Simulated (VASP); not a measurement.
# MgSi (P4/mmm) in VASP: a series of runs, part 2 of 2

VASP 6.6.1. The steps go on from the part before.

## Step 4: Equation of state, PBE, 17.01 Å³/atom (volume scaled by 0.98)

INCAR

```
PREC = Accurate
ENCUT = 520
EDIFF = 1E-7
ISMEAR = -1
SIGMA = 0.05
LREAL = F
LASPH = T
NELM = 80
ALGO = Normal
ISIF = 2
LWAVE = F
LCHARG = F
GGA = PE
NBANDS = 10
```

KPOINTS

```
regular mesh
0
Gamma
  9 9 7
```

POSCAR

```
MgSi
1.0
    2.8888739890      0.0000000000      0.0000000000
    0.0000000000      2.8888739890      0.0000000000
    0.0000000000      0.0000000000      4.0758863917
Si Mg
1 1
Direct
    0.5000000000      0.5000000000      0.5000000000
    0.0000000000      0.0000000000      0.0000000000
```

Started as:

```sh
$ cat potpaw_PBE.64/Si/POTCAR potpaw_PBE.64/Mg/POTCAR > POTCAR
$ mpirun -np 1 vasp_std > vasp.out
```

Run time: 12 s. Hardware: 1 thread of Intel Xeon Platinum 8488C (Sapphire Rapids), shared host; peak memory 0.16 GiB.

Results (log left out):

```
Free energy            : -6.7019 eV
Pressure               : 1.2 GPa
Band gap on the k mesh : none (metal or under the smearing width)
```

## Step 5: Equation of state, PBE, 17.70 Å³/atom (volume scaled by 1.02)

Changes to INCAR since step 4:

```diff
@@ -7,3 +7,3 @@
 LASPH = T
-NELM = 80
+NELM = 100
 ALGO = Normal
```

KPOINTS is that of step 4.

POSCAR

```
MgSi
1.0
    2.9276554487      0.0000000000      0.0000000000
    0.0000000000      2.9276554487      0.0000000000
    0.0000000000      0.0000000000      4.1306028052
Si Mg
1 1
Direct
    0.5000000000      0.5000000000      0.5000000000
    0.0000000000      0.0000000000      0.0000000000
```

Started as:

```sh
$ cat potpaw_PBE.64/Si/POTCAR potpaw_PBE.64/Mg/POTCAR > POTCAR
$ mpirun -np 1 vasp_std > vasp.out
```

Run time: 13 s. Hardware: 1 thread of Intel Xeon Platinum 8488C (Sapphire Rapids), shared host; peak memory 0.16 GiB.

Results (log left out):

| Property | Result |
| --- | --- |
| Free energy | -6.7013 eV |
| Pressure | -1.3 GPa |
| Band gap on the k mesh | none (metal or under the smearing width) |

## Step 6: Equation of state, PBE, 18.05 Å³/atom (volume scaled by 1.04)

Changes to INCAR since step 5:

```diff
@@ -7,3 +7,3 @@
 LASPH = T
-NELM = 100
+NELM = 80
 ALGO = Normal
```

KPOINTS is that of step 5.

POSCAR

```
MgSi
1.0
    2.9466667311      0.0000000000      0.0000000000
    0.0000000000      2.9466667311      0.0000000000
    0.0000000000      0.0000000000      4.1574256529
Si Mg
1 1
Direct
    0.5000000000      0.5000000000      0.5000000000
    0.0000000000      0.0000000000      0.0000000000
```

Potentials or basis: VASP PAW PBE potentials, release 64 (Si, Mg).

Started as:

```sh
$ cat potpaw_PBE.64/Si/POTCAR potpaw_PBE.64/Mg/POTCAR > POTCAR
$ mpirun -np 1 vasp_std > vasp.out
```

Run time: 13 s. Hardware: 1 thread of Intel Xeon Platinum 8488C (Sapphire Rapids), shared host; peak memory 0.16 GiB.

It converged, with:

```
Free energy            : -6.6934 eV
Pressure               : -2.3 GPa
Band gap on the k mesh : none (metal or under the smearing width)
```

## Step 7: Equation of state, PBE, 18.40 Å³/atom (volume scaled by 1.06)

Changes to INCAR since step 6:

```diff
@@ -7,3 +7,3 @@
 LASPH = T
-NELM = 80
+NELM = 100
 ALGO = Normal
```

KPOINTS is that of step 6.

POSCAR

```
MgSi
1.0
    2.9654358151      0.0000000000      0.0000000000
    0.0000000000      2.9654358151      0.0000000000
    0.0000000000      0.0000000000      4.1839067851
Si Mg
1 1
Direct
    0.5000000000      0.5000000000      0.5000000000
    0.0000000000      0.0000000000      0.0000000000
```

Started as:

```sh
$ cat potpaw_PBE.64/Si/POTCAR potpaw_PBE.64/Mg/POTCAR > POTCAR
$ mpirun -np 1 vasp_std > vasp.out
```

Run time: 14 s. Hardware: 1 thread of Intel Xeon Platinum 8488C (Sapphire Rapids), shared host; peak memory 0.16 GiB.

Results (log left out):

- Free energy: -6.6812 eV
- Pressure: -3.3 GPa
- Band gap on the k mesh: none (metal or under the smearing width)

## Step 8: Equation of state, PBE

Potentials or basis: VASP PAW PBE potentials, release 64 (Si, Mg).

This step only gathers the single runs of the series.

What came out:

| Quantity | Value |
| --- | --- |
| Equilibrium volume | 17.33 Å³/atom |
| Bulk modulus at fixed shape and positions | 63 GPa |
| Pressure derivative of the bulk modulus | 4.2 |

Energy against volume, from the lowest point:
```csv
volume (Å³/atom),energy (meV/atom)
16.314,12.91
16.661,5.39
17.008,1.20
17.355,0.00
17.702,1.51
18.049,5.45
18.396,11.58
```

Caveat: the cell was scaled at fixed shape and fractional positions, which overstates the stiffness of a crystal with free parameters, most of all of layers and chains.

## Step 9: Equation of state, PBEsol, 16.31 Å³/atom (volume scaled by 0.94)

INCAR

```
PREC = Accurate
ENCUT = 520
EDIFF = 1E-7
ISMEAR = -1
SIGMA = 0.05
LREAL = False
LASPH = True
NELM = 60
ALGO = Normal
ISIF = 2
LWAVE = False
LCHARG = False
GGA = PS
NBANDS = 10
```

KPOINTS

```
Automatic mesh
0
Gamma
  9 9 7
```

POSCAR

```
MgSi
1.0
    2.8490223611      0.0000000000      0.0000000000
    0.0000000000      2.8490223611      0.0000000000
    0.0000000000      0.0000000000      4.0196600873
Si Mg
1 1
Direct
    0.5000000000      0.5000000000      0.5000000000
    0.0000000000      0.0000000000      0.0000000000
```

Potentials or basis: VASP PAW PBE potentials, release 64 (Si, Mg).

Started as:

```sh
$ cat potpaw_PBE.64/Si/POTCAR potpaw_PBE.64/Mg/POTCAR > POTCAR
$ mpirun -np 1 vasp_std > vasp.out
```

It took 10 s on 1 thread of Intel Xeon Platinum 8259CL at 2.50GHz (Skylake/Cascade Lake), shared host; peak memory 0.15 GiB.

Results (log left out):

```
Free energy            : -7.3288 eV
Pressure               : 2.7 GPa
Band gap on the k mesh : none (metal or under the smearing width)
```

Caveat: the PAW data sets were made with another functional, which shifts forces and pressure a little.

## Step 10: Equation of state, PBEsol, 16.66 Å³/atom (volume scaled by 0.96)

INCAR is that of step 9.

KPOINTS is that of step 9.

POSCAR

```
MgSi
1.0
    2.8690865599      0.0000000000      0.0000000000
    0.0000000000      2.8690865599      0.0000000000
    0.0000000000      0.0000000000      4.0479684854
Si Mg
1 1
Direct
    0.5000000000      0.5000000000      0.5000000000
    0.0000000000      0.0000000000      0.0000000000
```

Started as:

```sh
$ cat potpaw_PBE.64/Si/POTCAR potpaw_PBE.64/Mg/POTCAR > POTCAR
$ mpirun -np 1 vasp_std > vasp.out
```

Run time: 9.8 s. Hardware: 1 thread of Intel Xeon Platinum 8259CL at 2.50GHz (Skylake/Cascade Lake), shared host; peak memory 0.16 GiB.

The run converged. Its results:

- Free energy: -7.3371 eV
- Pressure: 1.1 GPa
- Band gap on the k mesh: none (metal or under the smearing width)

Caveat: the PAW data sets were made with another functional, which shifts forces and pressure a little.

## Step 11: Equation of state, PBEsol, 17.01 Å³/atom (volume scaled by 0.98)

INCAR is that of step 10.

KPOINTS is that of step 10.

POSCAR

```
MgSi
1.0
    2.8888739890      0.0000000000      0.0000000000
    0.0000000000      2.8888739890      0.0000000000
    0.0000000000      0.0000000000      4.0758863917
Si Mg
1 1
Direct
    0.5000000000      0.5000000000      0.5000000000
    0.0000000000      0.0000000000      0.0000000000
```

Started as:

```sh
$ cat potpaw_PBE.64/Si/POTCAR potpaw_PBE.64/Mg/POTCAR > POTCAR
$ mpirun -np 1 vasp_std > vasp.out
```

It took 10 s on 1 thread of Intel Xeon Platinum 8259CL at 2.50GHz (Skylake/Cascade Lake), shared host; peak memory 0.16 GiB.

It converged, with:

* Free energy: -7.3390 eV
* Pressure: -0.3 GPa
* Band gap on the k mesh: none (metal or under the smearing width)

Caveat: the PAW data sets were made with another functional, which shifts forces and pressure a little.

## Step 12: Equation of state, PBEsol, 17.70 Å³/atom (volume scaled by 1.02)

INCAR is that of step 11.

KPOINTS is that of step 11.

POSCAR

```
MgSi
1.0
    2.9276554487      0.0000000000      0.0000000000
    0.0000000000      2.9276554487      0.0000000000
    0.0000000000      0.0000000000      4.1306028052
Si Mg
1 1
Direct
    0.5000000000      0.5000000000      0.5000000000
    0.0000000000      0.0000000000      0.0000000000
```

Potentials or basis: VASP PAW PBE potentials, release 64 (Si, Mg).

Started as:

```sh
$ cat potpaw_PBE.64/Si/POTCAR potpaw_PBE.64/Mg/POTCAR > POTCAR
$ mpirun -np 1 vasp_std > vasp.out
```

Run time: 10 s. Hardware: 1 thread of Intel Xeon Platinum 8259CL at 2.50GHz (Skylake/Cascade Lake), shared host; peak memory 0.16 GiB.

The run converged. Its results:

```
Free energy            : -7.3258 eV
Pressure               : -2.7 GPa
Band gap on the k mesh : none (metal or under the smearing width)
```

Caveat: the PAW data sets were made with another functional, which shifts forces and pressure a little.

## Step 13: Equation of state, PBEsol, 18.05 Å³/atom (volume scaled by 1.04)

INCAR is that of step 12.

KPOINTS is that of step 12.

POSCAR

```
MgSi
1.0
    2.9466667311      0.0000000000      0.0000000000
    0.0000000000      2.9466667311      0.0000000000
    0.0000000000      0.0000000000      4.1574256529
Si Mg
1 1
Direct
    0.5000000000      0.5000000000      0.5000000000
    0.0000000000      0.0000000000      0.0000000000
```

Started as:

```sh
$ cat potpaw_PBE.64/Si/POTCAR potpaw_PBE.64/Mg/POTCAR > POTCAR
$ mpirun -np 1 vasp_std > vasp.out
```

Wall time 9.9 s (1 thread of Intel Xeon Platinum 8259CL at 2.50GHz (Skylake/Cascade Lake), shared host); peak memory 0.16 GiB.

Results (log left out):

```yaml
Free_energy: -7.3120 eV
Pressure: -3.7 GPa
Band_gap_on_the_k_mesh: none (metal or under the smearing width)
```

Caveat: the PAW data sets were made with another functional, which shifts forces and pressure a little.

## Step 14: Equation of state, PBEsol, 18.40 Å³/atom (volume scaled by 1.06)

INCAR is that of step 13.

KPOINTS is that of step 13.

POSCAR

```
MgSi
1.0
    2.9654358151      0.0000000000      0.0000000000
    0.0000000000      2.9654358151      0.0000000000
    0.0000000000      0.0000000000      4.1839067851
Si Mg
1 1
Direct
    0.5000000000      0.5000000000      0.5000000000
    0.0000000000      0.0000000000      0.0000000000
```

Started as:

```sh
$ cat potpaw_PBE.64/Si/POTCAR potpaw_PBE.64/Mg/POTCAR > POTCAR
$ mpirun -np 1 vasp_std > vasp.out
```

Wall time 10 s (1 thread of Intel Xeon Platinum 8259CL at 2.50GHz (Skylake/Cascade Lake), shared host); peak memory 0.16 GiB.

Results (log left out):

* Free energy: -7.2938 eV
* Pressure: -4.6 GPa
* Band gap on the k mesh: none (metal or under the smearing width)

Caveat: the PAW data sets were made with another functional, which shifts forces and pressure a little.

## Step 15: Equation of state, PBEsol

Potentials or basis: VASP PAW PBE potentials, release 64 (Si, Mg).

This step only gathers the single runs of the series.

Results:

* Equilibrium volume: 16.94 Å³/atom
* Bulk modulus at fixed shape and positions: 67 GPa
* Pressure derivative of the bulk modulus: 4.1

Energy against volume, from the lowest point:
```
volume (Å³/atom)  energy (meV/atom)
          16.314               5.07
          16.661               0.93
          17.008               0.00
          17.355               1.97
          17.702               6.57
          18.049              13.51
          18.396              22.56
```

Caveat: the cell was scaled at fixed shape and fractional positions, which overstates the stiffness of a crystal with free parameters, most of all of layers and chains; the PAW data sets were made with another functional, which shifts forces and pressure a little.
